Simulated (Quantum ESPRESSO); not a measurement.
Set up this calculation in Quantum ESPRESSO 7.5, as the native input.

```
Task                : single point
Functional          : PBE
Potentials or basis : SSSP 1.3 efficiency PBE
Cutoff              : 748 eV
Density cutoff      : 5987 eV
k mesh              : 8 × 8 × 3
Occupations         : fermi-dirac, width 0.05 eV
Spin                : no spin polarisation
Mixing beta         : 0.5
Most SCF iterations : 120
SCF threshold       : 1.2e-09 Ry
```

Crystal: GeS2.

```
CELL_PARAMETERS angstrom
3.48735 0.00000 0.00000
0.00000 3.48735 0.00000
0.00000 0.00000 11.38043
ATOMIC_POSITIONS crystal
Ge 0.50000 0.50000 0.00000
Ge 0.00000 0.00000 0.50000
S 0.50000 0.00000 0.12346
S 0.50000 0.00000 0.62346
S 0.00000 0.50000 0.37654
S 0.00000 0.50000 0.87654
```

Measurements of this composition are mostly on another form, of space group No. 14.

The input as run:

pw.in

```
&CONTROL
  calculation = 'scf'
  prefix = 'pwscf'
  outdir = './tmp'
  pseudo_dir = './pseudo'
  tprnfor = .true.
  tstress = .true.
  disk_io = 'low'
/
&SYSTEM
  ibrav = 0
  nat = 6
  ntyp = 2
  ecutwfc = 55
  ecutrho = 440
  nbnd = 36
  occupations = 'smearing'
  smearing = 'fd'
  degauss = 0.00367493
/
&ELECTRONS
  conv_thr = 1.2d-09
  electron_maxstep = 120
  mixing_beta = 0.5
/
ATOMIC_SPECIES
Ge    72.6300 ge_pbe_v1.4.uspp.F.UPF
S     32.0600 s_pbe_v1.4.uspp.F.UPF
CELL_PARAMETERS angstrom
   3.4873495500    0.0000000000    0.0000000000
   0.0000000000    3.4873495500    0.0000000000
   0.0000000000    0.0000000000   11.3804262100
ATOMIC_POSITIONS crystal
Ge     0.5000000000    0.5000000000    0.0000000000
Ge     0.0000000000    0.0000000000    0.5000000000
S      0.5000000000    0.0000000000    0.1234563400
S      0.5000000000    0.0000000000    0.6234563400
S      0.0000000000    0.5000000000    0.3765436600
S      0.0000000000    0.5000000000    0.8765436600
K_POINTS automatic
8 8 3 0 0 0
```

pp_density.in

```
&INPUTPP
  prefix = 'pwscf'
  outdir = './tmp'
  filplot = 'density.dat'
  plot_num = 0
/
&PLOT
  nfile = 1
  filepp(1) = 'density.dat'
  iflag = 3
  output_format = 6
  fileout = 'density.cube'
/
```

pp_potential.in

```
&INPUTPP
  prefix = 'pwscf'
  outdir = './tmp'
  filplot = 'potential.dat'
  plot_num = 11
/
&PLOT
  nfile = 1
  filepp(1) = 'potential.dat'
  iflag = 3
  output_format = 6
  fileout = 'potential.cube'
/
```

Potentials or basis: SSSP 1.3 efficiency PBE.

The run is started by

```sh
$ OMP_NUM_THREADS=1 pw.x -in pw.in > pw.out
$ OMP_NUM_THREADS=1 pp.x -in pp_density.in > pp_density.out
$ OMP_NUM_THREADS=1 pp.x -in pp_potential.in > pp_potential.out
```

It gave:

* Pressure: 2.4 GPa
* Largest force: 0.305 eV/Å
* Band gap on the k mesh: 1.14 eV, indirect (least direct gap 1.39 eV)

Caveat: an odd mesh through Γ misses points on the zone boundary, where band edges often lie; this functional lacks dispersion, which binds the layers, so the pressure and a relaxed spacing across them are unreliable.

It took 2.8 min on 1 thread of Arm Neoverse V1, with other jobs on the host, peak memory 0.65 GiB.
